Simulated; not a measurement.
**Ir2P**

The computed numbers are results of PBE with spin–orbit coupling (two-component spinors) in a plane-wave PAW code at 420 eV, Γ-centred 10×10×10 mesh, 0.05 eV Gaussian smearing. The datasets are the program's generated set soft_2.

```
P Ir
1.0
     0.00000    2.79353    2.79353
     2.79353    0.00000    2.79353
     2.79353    2.79353    0.00000
P Ir
1 2
Direct
  0.00000 0.00000 0.00000
  0.25000 0.25000 0.25000
  0.75000 0.75000 0.75000
```

The chain of runs began from a cell as deposited in COD, expanded in volume.

The run above is the reference. The same cell was run again with other input settings; several of them aren't fit for production, so the rows show the settings' effect and aren't properties of the material.

```tsv
keys changed	outcome	ΔE (meV/atom)	P (GPa)	gap on the mesh (eV)	cell moment (μB)	largest force component (eV/Å)	SCF iterations	rough core-seconds	new warnings
none (reference)	converged	0.0	0.0	metal	0.00 (no moment typed)	0.000	–	–	–
hamiltonian.dispersion: "d4"; basis.ecutwfc: 420 → "51.4 Ry"	converged	–	-7.9	metal	0.00 (no moment typed)	0.000	8	50	–
kpoints.mp_grid.grid: [10, 10, 10] → [8, 8, 8]; scf.convergence.dr2_threshold: 1e-08	converged	-0.3	0.1	metal	0.00 (no moment typed)	0.000	8	10	stress scf threshold loose
scf.lower_state_search: "light"; basis.ecutwfc: 420 → "400 eV"	converged	0.4	0.0	metal	0.00 (no moment typed)	0.000	8	25	cutoff below recommended
accuracy: "medium"	converged	0.0	0.0	metal	0.00 (no moment typed)	0.000	8	15	–
kpoints.mp_grid.grid: [10, 10, 10] → [12, 12, 12]; scf.n_extra_bands: 16; scf.occupations.method: "gaussian" → "methfessel_paxton"; scf.occupations.width: 0.05 → 0.025	converged	0.1	0.0	metal	0.00 (no moment typed)	0.000	7	40	–
```

These changes also left energy (to 0.1 meV/atom), pressure, gap, moment and forces as in the reference: scf.mixing.preconditioner: "kerker_dos"; scf.algorithm: "density_mixing".

ΔE is the energy with the smearing extrapolated to zero. It is left out where the change alters the Hamiltonian or the spin treatment. The varied runs start from atomic densities (corrected by the program's trained start where that serves), with the default search for lower states unless a row changes it.

Problem. What happens with these changes: kpoints.mp_grid.grid: [10, 10, 10] → [7, 7, 7]; crystal.symmetry: {"detect": false}; basis.xc_grid: 4?

Solution. outcome converged, ΔE (meV/atom) -2.6, P (GPa) -0.1, gap on the mesh (eV) metal, cell moment (μB) 0.00 (no moment typed), largest force component (eV/Å) 0.000, SCF iterations 9, rough core-seconds 180.

Problem. What happens with these changes: kpoints.mp_grid.grid: [10, 10, 10] → [15, 15, 15]?

Solution. outcome converged, ΔE (meV/atom) -0.2, P (GPa) 0.0, gap on the mesh (eV) metal, cell moment (μB) 0.00 (no moment typed), largest force component (eV/Å) 0.000, SCF iterations 8, rough core-seconds 40.

The pair part of a dispersion correction pulls inward (a three-body part mostly pushes out), and in metals and ionic crystals with large ions it often overbinds.

1 further run (cut off, refused for memory, with changed atoms or starts, or in doubt) is left out.

Hardware for the timed runs behind this: 4 threads of Arm Neoverse V1. The hosts were shared, and the program was a development build.
